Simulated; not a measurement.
# TiS2 (P-3m1): single point with revPBE

Aim: the single point of TiS2 with revPBE.

Everything below comes from runs of the program. Logs are shortened: lines on timing, memory, paths and dates and some standing lists are left out, and cuts for length are marked.

## 1. The structure

Symmetry: P-3m1, No. 164, trigonal system. Conventional cell: a = 3.412 Å, b = 3.412 Å, c = 5.695 Å, α = 90.00°, β = 90.00°, γ = 120.00°. Ti (site symmetry -3m) is surrounded by 6 S at 2.43 Å. Around S (site symmetry 3m) lie 3 Ti at 2.43 Å.

## 2. Single point, revPBE

The input, input.yaml:

```yaml
crystal:
  lattice:
    - [3.412, 0.0, 0.0]
    - [-1.706, 2.9548786777, 0.0]
    - [0.0, 0.0, 5.695]
  atoms:
    - { symbol: Ti, position: [0.0, 0.0, 0.0] }
    - { symbol: S, position: [0.6666666667, 0.3333333333, 0.75] }
    - { symbol: S, position: [0.3333333333, 0.6666666667, 0.25] }
hamiltonian:
  xc: revpbe
  pseudopotentials: { kind: paw }
kpoints:
  mp_grid: { grid: [9, 9, 5] }
scf:
  occupations: { method: tetrahedron }
output:
  forces: true
  stress: true
accuracy: medium
```

Potentials or basis: built-in PAW.

Launch:

```console
> dft run input.yaml --threads 2 --pin off --max-ram 5120MiB --backend cpu --events-out ev --progress --plain --runs-dir out
```

Output:

```text
Warning: output.forces, output.stress, relax.cell or npt_langevin: where a Kohn–Sham band that disperses or a degenerate level is filled in part under the method tetrahedron, the forces or the stress that this run publishes need not agree with its energy (scf.occupations.method in the input reference, under Limitations); prefer a smearing scheme for the forces or the stress
Warning: RAYON_NUM_THREADS=2 ignored (pool sized by the plan → 2); use --threads N
Engine: dft, x86_64-unknown-linux-gnu
Pseudopotentials: kind: paw
Pseudopotential: Ti, paw, valence charge 12, recommended cutoff 420 eV (normal), Ti.paw
Pseudopotential: S, paw, valence charge 6, recommended cutoff 420 eV (normal), S.paw
Functional definition: revPBE
  parameter kappa = 1.245
  parameter beta = 0.06672455060314922
  exchange = pbe_x(kappa = kappa, mu = beta*pi^2/3)
  correlation = pbe_c(beta = beta)
Crystal: 3 atoms, lattice volume = 57.417 Å³
Basis set: ecut = 420 eV, 1123 PW (Γ), exchange–correlation on 48×48×80 points (8 copies of the dense FFT grid, shifted against one another)
Bands: 16, of which v1, the nominal top of the filled ones, is band 12 counted from 1 (11 counted from 0)
Symmetry: 12 space group operations
Space group: P-3m1 (ITA 164), of the structure as read, at distance tolerance 3.9e-5 Å
k-points: 50 of 405
Non-local potential: Ti, projectors of the file, l = 0: 3, l = 1: 2, l = 2: 3, l = 3: 1
Non-local potential: S, projectors of the file, l = 0: 2, l = 1: 2, l = 2: 2
PAW form: soft (Blöchl's): semilocal exchange-correlation on the pseudo side does not see the compensation charge
PAW frozen core: Ti, regenerated for the run's functional, and the local potential with it (the file was generated under x = pbe(κ = 0.804, μ = 0.2195149727645171), c = pbe(β = 0.06672455060314922))
PAW frozen core: S, regenerated for the run's functional, and the local potential with it (the file was generated under x = pbe(κ = 0.804, μ = 0.2195149727645171), c = pbe(β = 0.06672455060314922))
PAW one-centre angular grid: Ti, 590 points (default); XC on 64 Gauss nodes
PAW one-centre angular grid: S, 110 points (default); XC on 64 Gauss nodes
Initial density: superposition of atomic densities (neutral atoms: chi_scale 0, normalization atom), corrected by the library's trained network
Initial wavefunctions: pseudopotential atomic-orbital guess
Functional: x = revpbe(κ = 1.245, μ = 0.2195149727645171), c = pbe(β = 0.06672455060314922)
SCF iter   1: F=—  HF=-4315.687314 eV  |F-HF|=—  |Δ(HF+E_count)|=         —  Δρ=5.90e-3  dr2=3.68e-2  ethr=1.77e-3  ⟨swp⟩=5.9  Hψ=4339  notcnv=0
preconditioner: auto → none  [insulator: Δε(μ)=0.004 eV  Ē_g=7.034 eV  n_scr=10 (ndim 8)  ℏωp=19.6 eV  f_vac=0.009  ε∞_Penn≈8.8]
SCF iter   2: F=—  HF=-4315.725199 eV  |F-HF|=—  |Δ(HF+E_count)|=   3.79e-2  Δρ=1.63e-2  dr2=3.14e-1  ethr=1.53e-4  ⟨swp⟩=3.9  Hψ=2085  notcnv=0
preconditioner: auto → Kerker (q_TF=auto, 2.359 Å⁻¹)  [metal: no gap  n_scr=10 (ndim 8)  ℏωp=19.6 eV  f_vac=0.009]
SCF iter   3: F=—  HF=-4315.684007 eV  |F-HF|=—  |Δ(HF+E_count)|=   4.12e-2  Δρ=1.42e-3  dr2=9.63e-4  ethr=1.53e-4  ⟨swp⟩=2.9  Hψ=1428  notcnv=0
SCF iter   4: F=—  HF=-4315.684757 eV  |F-HF|=—  |Δ(HF+E_count)|=   7.50e-4  Δρ=5.66e-4  dr2=4.62e-4  ethr=4.01e-6  ⟨swp⟩=2.0  Hψ=1360  notcnv=0
SCF iter   5: F=—  HF=-4315.684583 eV  |F-HF|=—  |Δ(HF+E_count)|=   1.75e-4  Δρ=9.81e-5  dr2=1.92e-5  ethr=1.93e-6  ⟨swp⟩=2.0  Hψ=1120  notcnv=0
SCF iter   6: F=—  HF=-4315.684597 eV  |F-HF|=—  |Δ(HF+E_count)|=   1.41e-5  Δρ=2.77e-5  dr2=1.07e-6  ethr=8.01e-8  ⟨swp⟩=2.0  Hψ=1305  notcnv=0
SCF iter   7: F=—  HF=-4315.684603 eV  |F-HF|=—  |Δ(HF+E_count)|=   6.17e-6  Δρ=1.14e-5  dr2=1.29e-7  ethr=4.44e-9  ⟨swp⟩=2.5  Hψ=1447  notcnv=0
SCF iter   8: F=-4315.684602 eV  HF=-4315.684602 eV  |F-HF|=1.11e-8  |Δ(HF+E_count)|=   1.42e-6  Δρ=2.46e-6  dr2=4.32e-9  ethr=4.17e-10  ⟨swp⟩=4.2  Hψ=2604  notcnv=0
SCF 1 converged in 8 iterations: F = -4315.684602 eV  dr2 = 4.32e-9
SCF converged after 8 iterations
Stability not checked: this state was not tested for a lower state beside it, because cold or Methfessel-Paxton smearing, or corrected tetrahedra, fill the levels in a way that the test cannot read (fill_not_monotonic; see scf.lower_state_search)
Free energy (F): -4315.684602 eV
Harris-Foulkes:  -4315.684602 eV  (|F-HF|=1.11e-8)
Internal energy: -4315.684592 eV  (E = F + TS)
E sigma→0 (E₀):  -4315.684602 eV
Entropy (-TS):   -0.000010 eV (-0.003 meV/atom)
Fermi energy:    7.896742 eV
--- Per-component energies (eV) ---
  E_band       = -213.769877
  E_kinetic    = 485.159428
  E_local      = -1566.423353  (includes V_loc(G=0)·N_el)
  E_nonlocal   = 61.255708
  E_hartree    = 640.770754
  E_xc         = -292.907778
  E_vxc        = -297.735004  (∫ρ·V_xc dr)
  E_paw        = -2254.345196  (= ΣΔE_a)
  E_vpaw       = -177.567898  (= ΣTr[D̂ρ^β])
  E_aug_tail   = 0.000137  (compensation charges beyond the density's cutoff)
  E_ewald      = -1389.101467
  E_core_change = -0.092824  (= ΣΔE_core)
  E_smearing   = -0.000010  (= −TS)
  E_closure    = 0.000000  (closes the sum)
  Σ components = -4315.684602   (vs F -4315.684602, Δ=0.00e0)
--- Forces (eV/Å), atoms counted from 1 ---
  atom   1  Ti    -0.00000000     0.00000000     0.00000000
  atom   2  S     -0.00000000    -0.00000000     0.11047623
  atom   3  S      0.00000000     0.00000000    -0.11047623
  max |Σ_I F_I| component: 2.63e-31 eV/Å
--- Stress (GPa, compression-positive) ---
        2.282121      -0.000000       0.000000
        0.000000       2.282121      -0.000000
        0.000000      -0.000000       2.983238
  P = ⅓ Tr σ = 2.5158 GPa (25.158 kbar)
--- Band table (eV; the first three rows and the last of 50) ---
  k-point 0: bands = ["-49.8985", "-26.0765", "-26.0277", "-26.0277", "-5.8744", "-4.1984", "2.5693", "5.0948", "5.0948", "7.8420", "7.9387", "7.9387", "8.3659", "8.3659", "8.7910", "11.3000"]
  k-point 1: bands = ["-49.8985", "-26.0765", "-26.0277", "-26.0277", "-5.7787", "-4.3703", "2.9396", "5.1098", "5.1098", "7.0261", "7.8761", "7.8761", "8.3607", "8.3607", "9.1263", "11.4013"]
  k-point 2: bands = ["-49.8985", "-26.0766", "-26.0277", "-26.0277", "-5.5594", "-4.7048", "3.8072", "5.1348", "5.1348", "5.7791", "7.7798", "7.7798", "8.3506", "8.3506", "9.3456", "11.5661"]
  k-point 49: bands = ["-49.8854", "-26.1150", "-26.1150", "-26.0483", "-3.9992", "-3.9992", "3.5315", "3.5315", "3.9956", "4.9566", "5.6316", "5.6316", "9.0452", "9.3686", "9.3686", "11.4176"]
```

Run time: 1.8 s. Hardware: 2 threads of Intel Xeon Platinum 8488C (Sapphire Rapids), shared host; peak memory 0.4 GiB.

Results:

- Free energy: -4315.6846 eV
- Pressure: 2.5 GPa
- Largest force: 0.110 eV/Å
- Band gap on the k mesh: none (metal or under the smearing width)

Forces on the atoms (eV/Å):
```
Ti   0.000  0.000  0.000
S    0.000  0.000  0.110
S    0.000  0.000 -0.110
```

Levels at points of the mesh, in eV from the Fermi level:
```csv
k point,band 9,band 10,band 11,band 12,band 13,band 14,band 15,band 16
"(0.00, 0.00, 0.00)",-2.80,-0.05,0.04,0.04,0.47,0.47,0.89,3.40
```

Caveat: the PAW data sets come from PBE, with cores solved anew for the run's functional, which leaves a small shift of forces and pressure; with tetrahedron occupations forces and stress needn't match the slope of the energy.
